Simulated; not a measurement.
Runs of the program on NbH2. The structure is cubic, space group Fm-3m (No. 225). The conventional cell has a = 4.563 Å, b = 4.563 Å, c = 4.563 Å, α = 90.00°, β = 90.00°, γ = 90.00°. Around Nb (site symmetry m-3m) lie 8 H at 1.98 Å. H (site symmetry -43m) has 4 Nb at 1.98 Å as nearest neighbours.

| level | gap on the mesh (eV) | pressure (GPa) | relaxed volume (Å³/atom) |
| --- | --- | --- | --- |
| PBE+D3(BJ)-ATM | none | 0.0 | 7.67 |
| PBE+D4 | none | 0.0 | 7.67 |
| PBE | none | 0.0 | 7.90 |
| PBE+D3(BJ) | none | 0.0 | (a) |

Alike in all rows: task relaxation of cell and atoms; potentials or basis built-in PAW; no spin polarisation; cell relaxed; k mesh 10 × 10 × 10; cutoff (eV) 420; smearing fermi-dirac 0.05 eV.

Task: Estimate the missing entries.

Result: (a) 7.62.

Caveats: the plane-wave basis is chosen anew once the cell has moved, so the energies of steps on either side of that aren't comparable; pairwise dispersion overbinds metals, which lowers pressure and volume (some runs).

A k mesh can miss the band edges, and the runs leave out spin-orbit coupling on Nb.

A gap of «none» marks a metal or a gap under the smearing width.

Timing: 4 timed runs behind this (inputs of 3 atoms) took 2 to 4.3 s of wall time each, on 2 threads of Intel Xeon Platinum 8375C (Ice Lake). Among them: PBE cell relaxation, 2 s; PBE+D3(BJ) cell relaxation, 2.4 s; PBE+D4 cell relaxation, 4.3 s. Each time covers all that its run computed. The hosts were shared, so the times are rough. The program was a development build.
